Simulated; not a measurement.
# Bi (P2/m): a series of runs, part 2 of 2

The steps go on from the part before.

### 3 Relaxation of cell and atoms, PBEsol, target pressure 30 GPa, at which the enthalpy is minimised

input.yaml

```yaml
crystal:
  lattice:
    - [3.238376246, 0.0, 0.0]
    - [0.0, 3.22164332, 0.0]
    - [-0.0804548793, 0.0, 6.4438887882]
  atoms:
    - { symbol: Bi, position: [0.54424725, 0.0, 0.74957789] }
    - { symbol: Bi, position: [0.45575275, 0.0, 0.25042211] }
hamiltonian:
  xc: pbesol
  pseudopotentials: { kind: paw }
kpoints:
  mp_grid: { grid: [8, 8, 4] }
scf:
  occupations: { method: fermi_dirac, width: 0.05 }
output:
  forces: true
  stress: true
  eigenvalues: true
relax:
  f_tol: 0.01
  max_steps: 40
  cell: { stress_tol: 0.05, p_target: 30.0 }
```

Potentials or basis: built-in PAW.

The run is started by

```
$ dft run input.yaml --threads 2 --pin off --max-ram 5632MiB --backend cpu --events-out ev --progress --plain --runs-dir out
```

What it wrote:

```text
Warning: RAYON_NUM_THREADS=2 ignored (pool sized by the plan → 2); use --threads N
Engine: dft, aarch64-unknown-linux-gnu
Pseudopotentials: kind: paw
Pseudopotential: Bi, paw, valence charge 15, recommended cutoff 420 eV (normal), Bi.paw
Functional definition: PBEsol
  exchange = pbesol_x
  correlation = pbesol_c
Crystal: 2 atoms, lattice volume = 67.228 Å³
Basis set: ecut = 420 eV, 1307 PW (Γ), exchange–correlation on 48×48×90 points (8 copies of the dense FFT grid, shifted against one another)
Bands: 19, of which v1, the nominal top of the filled ones, is band 15 counted from 1 (14 counted from 0)
Symmetry: 4 space group operations
Space group: P2/m (ITA 10), of the structure as read, at distance tolerance 4.1e-5 Å
k-points: 90 of 256
Non-local potential: Bi, projectors of the file, l = 0: 2, l = 1: 2, l = 2: 2, l = 3: 2
PAW form: soft (Blöchl's): semilocal exchange-correlation on the pseudo side does not see the compensation charge
PAW frozen core: Bi, regenerated for the run's functional, and the local potential with it (the file was generated under x = pbe(κ = 0.804, μ = 0.2195149727645171), c = pbe(β = 0.06672455060314922))
PAW one-centre angular grid: Bi, 590 points (default); XC on 64 Gauss nodes
Initial density: superposition of atomic densities (neutral atoms: chi_scale 0, normalization atom), corrected by the library's trained network
Initial wavefunctions: pseudopotential atomic-orbital guess
Functional: x = pbesol(κ = 0.804, μ = 0.12345679012345678), c = pbesol(β = 0.046)
SCF iter   1: F=—  HF=-24483.933527 eV  |F-HF|=—  |Δ(HF+E_count)|=         —  Δρ=1.75e-3  dr2=2.46e-3  ethr=1.77e-3  ⟨swp⟩=6.1  Hψ=8167  notcnv=0
preconditioner: auto → Kerker (q_TF=auto, 2.385 Å⁻¹)  [metal: Δε(μ)=0.011 eV  Ē_g=20.466 eV  σ=0.050 eV  W_gap=0.06  n_scr=16 (ndim 8)  ℏωp=24.8 eV  f_vac=0.000  D(μ)=1.84/eV (n_scr^D=16)]
SCF iter   2: F=—  HF=-24483.932084 eV  |F-HF|=—  |Δ(HF+E_count)|=   1.44e-3  Δρ=1.13e-3  dr2=1.21e-3  ethr=8.21e-6  ⟨swp⟩=2.7  Hψ=3935  notcnv=0  defer=1
SCF iter   3: F=—  HF=-24483.931816 eV  |F-HF|=—  |Δ(HF+E_count)|=   2.68e-4  Δρ=4.67e-4  dr2=1.10e-4  ethr=4.03e-6  ⟨swp⟩=2.0  Hψ=3049  notcnv=0  defer=1
SCF iter   4: F=—  HF=-24483.931852 eV  |F-HF|=—  |Δ(HF+E_count)|=   3.63e-5  Δρ=4.84e-4  dr2=1.45e-4  ethr=3.65e-7  ⟨swp⟩=2.0  Hψ=3052  notcnv=0  defer=1
SCF iter   5: F=—  HF=-24483.931782 eV  |F-HF|=—  |Δ(HF+E_count)|=   6.99e-5  Δρ=8.95e-5  dr2=5.22e-6  ethr=3.65e-7  ⟨swp⟩=2.0  Hψ=3049  notcnv=0  defer=1
SCF iter   6: F=—  HF=-24483.931773 eV  |F-HF|=—  |Δ(HF+E_count)|=   9.90e-6  Δρ=1.73e-5  dr2=1.59e-7  ethr=1.74e-8  ⟨swp⟩=2.0  Hψ=3042  notcnv=0  defer=1
SCF iter   7: F=-24483.931773 eV  HF=-24483.931773 eV  |F-HF|=4.04e-10  |Δ(HF+E_count)|=   4.08e-8  Δρ=1.43e-6  dr2=1.75e-9  ethr=3.33e-10  ⟨swp⟩=7.1  Hψ=8994  notcnv=0
SCF 1 converged in 7 iterations: F = -24483.931773 eV  dr2 = 1.75e-9
relax step   1: F+E_penalty+E_count = -24483.93177251 eV  Δ(F+E_penalty+E_count) = +0.000e0 eV  max|allowed force component| = 1.230e-2 eV/Å  Δτ_max = 0.0000 Å  P = -0.454 GPa  Ω = 67.228 Å³  (7 SCF iters, dr2 threshold 1.00e-7 eV, accepted)
Crystal: 2 atoms, lattice volume = 57.961 Å³
Basis set: ecut = 420 eV, 1165 PW (Γ), exchange–correlation on 48×48×90 points (8 copies of the dense FFT grid, shifted against one another)
Initial density: handed on by an earlier stage of this run
Initial wavefunctions: those handed on with the density
iter 1 solved again at ethr=1.71e-5 eV; its pass at ethr=3.10e-3 eV (dr2=5.14e-3 eV) is discarded
SCF iter   1: F=—  HF=-24483.687773 eV  |F-HF|=—  |Δ(HF+E_count)|=         —  Δρ=2.79e-3  dr2=4.90e-3  ethr=1.71e-5  ⟨swp⟩=3.2  Hψ=12265  notcnv=0
preconditioner: auto → Kerker (q_TF=auto, 2.445 Å⁻¹)  [metal: Δε(μ)=0.017 eV  Ē_g=21.117 eV  σ=0.050 eV  W_gap=0.08  n_scr=16 (ndim 8)  ℏωp=26.7 eV  f_vac=0.000  D(μ)=1.81/eV (n_scr^D=16)]
SCF iter   2: F=—  HF=-24483.687063 eV  |F-HF|=—  |Δ(HF+E_count)|=   7.10e-4  Δρ=1.87e-3  dr2=2.42e-3  ethr=1.63e-5  ⟨swp⟩=1.0  Hψ=1710  notcnv=0
[... 134 lines left out ...]
Basis set: ecut = 420 eV, 943 PW (Γ), exchange–correlation on 48×40×72 points (8 copies of the dense FFT grid, shifted against one another)
Initial wavefunctions: pseudopotential atomic-orbital guess (no wavefunctions were taken with the density)
iter 1 solved again at ethr=1.24e-7 eV; its pass at ethr=3.10e-3 eV (dr2=3.73e-5 eV) is discarded
SCF iter   1: F=—  HF=-24482.808161 eV  |F-HF|=—  |Δ(HF+E_count)|=         —  Δρ=2.71e-4  dr2=7.45e-6  ethr=1.24e-7  ⟨swp⟩=3.6  Hψ=13147  notcnv=0
SCF iter   2: F=—  HF=-24482.808137 eV  |F-HF|=—  |Δ(HF+E_count)|=   2.39e-5  Δρ=1.41e-4  dr2=1.79e-6  ethr=2.48e-8  ⟨swp⟩=2.1  Hψ=3022  notcnv=0
SCF iter   3: F=—  HF=-24482.808145 eV  |F-HF|=—  |Δ(HF+E_count)|=   7.92e-6  Δρ=1.61e-5  dr2=2.93e-8  ethr=5.96e-9  ⟨swp⟩=2.9  Hψ=3152  notcnv=0
SCF iter   4: F=—  HF=-24482.808145 eV  |F-HF|=—  |Δ(HF+E_count)|=   1.37e-8  Δρ=1.04e-6  dr2=3.43e-10  ethr=9.75e-11  ⟨swp⟩=2.0  Hψ=2161  notcnv=0
SCF iter   5: F=-24482.808145 eV  HF=-24482.808145 eV  |F-HF|=0.00e0  |Δ(HF+E_count)|=  1.56e-10  Δρ=1.67e-7  dr2=7.11e-12  ethr=1.00e-12  ⟨swp⟩=7.7  Hψ=9954  notcnv=0
SCF 15 converged in 5 iterations: F = -24482.808145 eV  dr2 = 7.11e-12
relax step  15: F+E_penalty+E_count = -24482.80814512 eV  Δ(F+E_penalty+E_count) = +2.573e-3 eV  max|allowed force component| = 6.244e-5 eV/Å  Δτ_max = 0.0000 Å  P = +29.978 GPa  Ω = 48.373 Å³  stress off target by 3.21e-2 GPa  SCF on the basis re-selected at this cell (its energy is not comparable with the rows above)  (5 SCF iters)
basis re-selected at this cell: Δ(F+E_penalty+E_count) = +2.573e-3 eV, ΔP = -0.016 GPa vs the last step (what re-selecting the basis moved, of the pressure what is left beyond the Pulay correction that the steps carried, after the strain that the cell walked since its last selection, with what the two solves' SCF thresholds leave and, on support functions, any second-order correction that the steps lacked; it is no measure of the basis error at this ecutwfc). The dense FFT grid was sized anew with the basis: this SCF ran on 24×20×36 points, the steps before it on 24×24×45, so part of this shift can come from that change (see relax.cell in the input reference). This SCF's stress stands 3.21e-2 GPa from its target on what of the cell is left free (relax.cell.stress_tol is 5.00e-2 GPa) and its largest allowed force component is 6.24e-5 eV/Å (relax.f_tol is 1.00e-2 eV/Å): within both
SCF converged after 5 iterations
Free energy (F): -24482.808145 eV
Harris-Foulkes:  -24482.808145 eV  (|F-HF|=0.00e0)
Internal energy: -24482.802460 eV  (E = F + TS)
E sigma→0 (E₀):  -24482.805302 eV
Entropy (-TS):   -0.005685 eV (-2.843 meV/atom)
Fermi energy:    16.315531 eV
--- Per-component energies (eV) ---
  E_band       = -42.771366
  E_kinetic    = 617.381167
  E_local      = -2475.086705  (includes V_loc(G=0)·N_el)
  E_nonlocal   = 1124.196295
  E_hartree    = 780.000885
  E_xc         = -306.630788
  E_vxc        = -296.307214  (∫ρ·V_xc dr)
  E_paw        = -21018.503164  (= ΣΔE_a)
  E_vpaw       = -572.955738  (= ΣTr[D̂ρ^β])
  E_aug_tail   = -0.000933  (compensation charges beyond the density's cutoff)
  E_ewald      = -3204.338720
  E_core_change = 0.179504  (= ΣΔE_core)
  E_smearing   = -0.005685  (= −TS)
  E_closure    = 0.000000  (closes the sum)
  Σ components = -24482.808145   (vs F -24482.808145, Δ=0.00e0)
--- Forces (eV/Å), atoms counted from 1 ---
  atom   1  Bi    -0.00006244     0.00000000    -0.00004037
  atom   2  Bi     0.00006244    -0.00000000     0.00004037
  max |Σ_I F_I| component: 0.00e0 eV/Å
--- Stress (GPa, compression-positive) ---
       29.985191       0.000000       0.003853
        0.000000      29.981312      -0.000000
        0.003853      -0.000000      29.968785
  P = ⅓ Tr σ = 29.9784 GPa (299.784 kbar)
--- Band table (eV; the first three rows and the last of 90) ---
  k-point 0: bands = ["-7.5475", "-7.4077", "-7.1421", "-7.1023", "-7.0548", "-6.8957", "-6.7548", "-6.7015", "-6.6938", "-6.6284", "0.3407", "4.8712", "9.1371", "17.3861", "19.9890", "21.8903", "22.1721", "22.3587", "24.4120"]
  k-point 1: bands = ["-7.5117", "-7.4082", "-7.1117", "-7.0732", "-7.0698", "-6.8668", "-6.7470", "-6.7240", "-6.7094", "-6.7067", "0.7050", "3.5259", "11.2319", "17.8537", "19.5274", "20.4227", "20.8633", "22.3760", "23.3511"]
  k-point 2: bands = ["-7.4418", "-7.4418", "-7.1069", "-7.1069", "-6.8913", "-6.8913", "-6.7960", "-6.7960", "-6.7282", "-6.7282", "1.7990", "1.7990", "15.1406", "15.1406", "19.1428", "19.1428", "21.6479", "21.6479", "23.0087"]
  k-point 89: bands = ["-7.2354", "-7.2353", "-7.2133", "-7.2132", "-6.9888", "-6.9887", "-6.6319", "-6.6319", "-6.4730", "-6.4730", "7.8625", "7.8639", "11.7235", "11.7237", "12.2549", "12.2559", "18.3684", "18.3691", "21.0853"]
--- Relaxed structure (14 steps of the walk, 13 accepted, 1 SCFs on fresh bases) ---
  F+E_penalty+E_count = -24482.80814512 eV   max|allowed force component| = 6.244e-5 eV/Å   (the final SCF, on the basis selected at the relaxed cell)
  cell:  # Å, volume = 48.3734 Å³
    - [3.144246777337641, -4.698344975716642e-18, 0.021159464681894936]
    - [-4.6740682849219125e-18, 2.917791198142192, 1.2998060655552512e-16]
    - [-0.03601210880798228, 2.6010223405683753e-16, 5.272492463823392]
  atoms:
    - { symbol: Bi, position: [0.7500087468696077, -1.87663367756781e-19, 0.7500004308485954] }
    - { symbol: Bi, position: [0.24999125313039228, 1.87663367756781e-19, 0.24999956915140437] }
```

Run time: 55 s. Hardware: 2 threads of Arm Neoverse V1, shared host; peak memory 0.4 GiB.

What came out:

| Item | Value |
| --- | --- |
| Free energy | -24482.8081 eV |
| Relaxed volume | 24.19 Å³/atom |
| Relaxed cell | a = 3.144 Å, b = 2.918 Å, c = 5.273 Å, α = 90.00°, β = 90.01°, γ = 90.00° |
| Space group after relaxing (to 0.05 Å) | Cmmm (No. 65) |
| Energy change on relaxing (the enthalpy is what falls) | +561.8 meV/atom |
| Ionic steps | 14 |
| Pressure after relaxing | 30.0 GPa |
| Band gap on the k mesh | none (metal or under the smearing width) |

The path:
| step | energy change (eV) | largest force (eV/Å) | volume (Å³) |
| --- | --- | --- | --- |
| 1 | 0.0000 | 0.0128 | 67.23 |
| 2 | 0.2452 | 0.0613 | 57.96 |
| 3 | 1.1430 | 0.1711 | 50.25 |
| 4 | 1.1638 | 0.2518 | 49.63 |
| 5 | 1.1435 | 0.2944 | 49.31 |
| 6 | 1.1234 | 0.2359 | 48.96 |
| 7 | 1.1598 | 0.1023 | 48.27 |
| 8 | 1.0986 | 0.0110 | 48.52 |
| 9 | 1.1216 | 0.0979 | 48.39 |
| 10 | 1.1144 | 0.0089 | 48.41 |
| 11 | 1.1247 | 0.0024 | 48.35 |
| 12 | 1.1205 | 0.0008 | 48.38 |
| 13 | 1.1211 | 0.0001 | 48.37 |
| 14 | 1.1236 | 0.0001 | 48.37 |

Final structure:
```
Bi
1.0
     3.14425    0.00000    0.02116
     0.00000    2.91779    0.00000
    -0.03601    0.00000    5.27249
Bi
2
Cartesian
  2.3312 0.0000 3.9702
  0.7770 0.0000 1.3234
```

Caveat: the volume moved by over 15 %; the plane-wave basis is chosen anew once the cell has moved, so the energies of steps on either side of that aren't comparable; spin-orbit coupling is left out, which moves the levels of the heavy elements; the PAW data sets come from PBE, with cores solved anew for the run's functional, which leaves a small shift of forces and pressure.
